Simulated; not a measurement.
**Li3Ni2SbO6: which magnetic order is lowest?**

```yaml
crystal:
  lattice:
    - [2.59140, -4.48390, 0.00000]
    - [2.59140, 4.48390, 0.00000]
    - [-1.73825, 0.00000, 4.85607]
  atoms:
    - { symbol: Li, position: [0.83600, 0.16400, 0.50000] }
    - { symbol: Li, position: [0.16400, 0.83600, 0.50000] }
    - { symbol: Li, position: [0.50000, 0.50000, 0.50000] }
    - { symbol: Ni, position: [0.66630, 0.33370, 0.00000] }
    - { symbol: Ni, position: [0.33370, 0.66630, 0.00000] }
    - { symbol: Sb, position: [0.00000, 0.00000, 0.00000] }
    - { symbol: O, position: [0.76320, 0.76320, 0.22900] }
    - { symbol: O, position: [0.23680, 0.23680, 0.77100] }
    - { symbol: O, position: [0.08730, 0.40830, 0.22830] }
    - { symbol: O, position: [0.59170, 0.91270, 0.77170] }
    - { symbol: O, position: [0.91270, 0.59170, 0.77170] }
    - { symbol: O, position: [0.40830, 0.08730, 0.22830] }
```

Method: r2SCAN, PAW datasets, plane waves to 500 eV, 5×5×5 Γ-centred mesh, fermi-dirac occupations of width 0.050 eV. The atoms are fixed and numbered as listed; spin is collinear, without spin-orbit coupling.

The cycle has several fixed points for this cell. Moments (μB):

```json
{"state": "A", "Ni4": "1.63", "Ni5": "1.63", "other atoms together": "0.64", "size of the net moment a cell": "4.00"}
{"state": "B", "Ni4": "1.63", "Ni5": "-1.63", "other atoms together": "0.00", "size of the net moment a cell": "0.00"}
{"state": "C", "Ni4": "0.00", "Ni5": "0.00", "other atoms together": "0.00", "size of the net moment a cell": "0.00"}
```

Site moments are taken in small spheres that don't touch (radius about 0.4 of the atom's shortest bond), so those of the magnetic atoms read low, and they needn't add up to the net moment. State C was run without spin polarisation.

Problem. What is the order in energy at zero smearing?

Solution. State A (parallel moments) is lowest; B (antiparallel, compensated) lies 1.0 meV above it, C (without moments) lies 280 meV above it, all counted an atom of the cell.

Problem. Which states have a gap on the mesh, and what pressure does each exert on this cell?

Solution. A: gap 2.75 eV, -0.4 GPa; B: gap 2.93 eV, -0.4 GPa; C: no gap, -1.3 GPa (positive in compression).

Problem. What do states A and B say about the exchange?

Solution. Between A and B the moments keep their size (1.63 against 1.63 μB in the mean), so the difference mostly measures the exchange between the flipped sites: the parallel order gains 6 meV for each Ni atom. The nearest flipped pair stands 2.98 Å apart. Flipped pairs are linked through O; the widest Ni–O–Ni angle among the nearer links is 93°, at 2.99 Å between the metal atoms. Links near a right angle give weak superexchange that is often ferromagnetic, which fits.

Problem. How much does the cell gain by forming moments?

Solution. 280 meV an atom of the cell, or 1680 meV for each Ni atom, against state C, which has none. A run without spin would miss this and give wrong energies and forces. That state isn't the paramagnet, which keeps its moments, so this is no ordering energy.

The cell is that of a Crystallography Open Database entry, unchanged.

Caveats: only orders that fit this cell and collinear spins were tried, so the true order may need a larger cell or canted moments; atoms and cell are not relaxed, and each state would relax in its own way; semilocal functionals without U often misplace the states of 3d oxides, halides and chalcogenides; the k mesh is coarse, so differences of a few meV are uncertain where a state is a metal; one start a pattern, so a lower state of the same pattern may exist; the atoms stand off equilibrium, with forces up to 0.6 eV/Å.
